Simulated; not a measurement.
**Symmetry broken, then relaxed in AlGaN$_{2}$**

All numbers below come from DFT r2SCAN, scalar-relativistic, plane waves, PAW. The runs took a 500 eV cutoff, a Γ-centred 12×12×4 mesh and Gaussian smearing (0.05 eV). No spin polarisation. Energies are free energies at this smearing, counted from the undisturbed cell; pressure is positive in compression.

The undisturbed cell (relaxed at this level; it needn't be the usual structure):

```yaml
crystal:
  lattice:
    - [3.14336, 0.00000, 0.00000]
    - [-1.57168, 2.72223, 0.00000]
    - [0.00000, 0.00000, 5.09305]
  atoms:
    - { symbol: Al, position: [0.00000, 0.00000, 0.99931] }
    - { symbol: Ga, position: [0.66667, 0.33333, 0.49730] }
    - { symbol: N, position: [0.66667, 0.33333, 0.11220] }
    - { symbol: N, position: [0.00000, 0.00000, 0.62758] }
```

The atoms are displaced (Å, in the unstrained cell):

| atom | ux | uy | uz |
| --- | --- | --- | --- |
| Al1 | -0.065 | -0.040 | -0.129 |
| Ga2 | 0.022 | 0.013 | 0.043 |
| N3 | 0.022 | 0.013 | 0.043 |
| N4 | 0.022 | 0.013 | 0.043 |

The atoms are then relaxed in that fixed cell.

Task: Does the relaxation return to the undisturbed structure?

Result: Yes (up to a choice of domain or origin): same space group and volume, and an energy 0.0 meV/atom from it. The disturbance itself cost 113.4 meV/atom. The final space group reads P3m1 (tolerance 0.05 Å) and the volume changes by 0.00 %.

Final structure:

```
CELL_PARAMETERS angstrom
3.14336 0.00000 0.00000
-1.57168 2.72223 0.00000
0.00000 0.00000 5.09305
ATOMIC_POSITIONS crystal
Al 0.99999 0.00000 0.99932
Ga 0.66667 0.33334 0.49732
N 0.66666 0.33333 0.11218
N 0.00000 0.00000 0.62757
```

The relaxation, step by step (energy from the first step):

```csv
step,ΔE (meV/atom),largest force component (eV/Å),pressure (GPa)
1,0.0,5.119,n/a
2,-81.3,2.237,n/a
3,-113.3,0.085,n/a
4,-113.4,0.031,n/a
5,-113.4,0.000,n/a
```

Frames along the relaxation (Å, eV/Å):

```xyz
4
Lattice="3.143 0.000 0.000 -1.572 2.722 0.000 0.000 0.000 5.093" Properties=species:S:1:pos:R:3:forces:R:3 pbc="T T T" step=1
Al   -0.065   -0.040    4.961    0.684    0.435    5.119
Ga    1.593    0.921    2.576   -0.049   -0.031   -1.552
N     1.593    0.921    0.614   -0.623   -0.397   -1.043
N     0.022    0.013    3.239   -0.012   -0.008   -2.523
4
Lattice="3.143 0.000 0.000 -1.572 2.722 0.000 0.000 0.000 5.093" Properties=species:S:1:pos:R:3:forces:R:3 pbc="T T T" step=2
Al   -0.033   -0.020    5.028    0.568    0.357    2.237
Ga    1.578    0.911    2.529    0.009    0.005   -0.059
N     1.592    0.920    0.590   -0.542   -0.340   -0.396
N     0.007    0.004    3.243   -0.034   -0.022   -1.780
4
Lattice="3.143 0.000 0.000 -1.572 2.722 0.000 0.000 0.000 5.093" Properties=species:S:1:pos:R:3:forces:R:3 pbc="T T T" step=3
Al   -0.001    0.000    5.087    0.007    0.003    0.085
Ga    1.572    0.908    2.536   -0.003   -0.002   -0.082
N     1.571    0.907    0.572   -0.004   -0.001   -0.024
N     0.000    0.000    3.195    0.000    0.000    0.021
4
Lattice="3.143 0.000 0.000 -1.572 2.722 0.000 0.000 0.000 5.093" Properties=species:S:1:pos:R:3:forces:R:3 pbc="T T T" step=4
Al    0.000    0.000    5.090    0.001    0.001   -0.012
Ga    1.572    0.907    2.532    0.000    0.000    0.032
N     1.572    0.907    0.572   -0.001   -0.001   -0.018
N     0.000    0.000    3.196    0.000    0.000   -0.001
4
Lattice="3.143 0.000 0.000 -1.572 2.722 0.000 0.000 0.000 5.093" Properties=species:S:1:pos:R:3:forces:R:3 pbc="T T T" step=5
Al    0.000    0.000    5.090    0.000    0.000    0.000
Ga    1.572    0.907    2.533    0.000    0.000    0.000
N     1.572    0.907    0.571    0.000    0.000    0.000
N     0.000    0.000    3.196    0.000    0.000    0.000
```

Wall times with 4 atoms in the input, where recorded: r2SCAN single point (2 runs), 7.5 to 12 s each on 1 to 2 threads; r2SCAN relaxation, 51 s on 2 threads. They ran on Intel Xeon 6975P-C (Granite Rapids) or Intel Xeon Platinum 8488C (Sapphire Rapids). Launch command of the longest: `dft run input.yaml --threads 2 --pin off --max-ram 5120MiB --backend cpu --events-out ev --progress --plain --runs-dir out`. Each time covers all that its run computed. The hosts were shared, so the times are rough. The program was a development build.
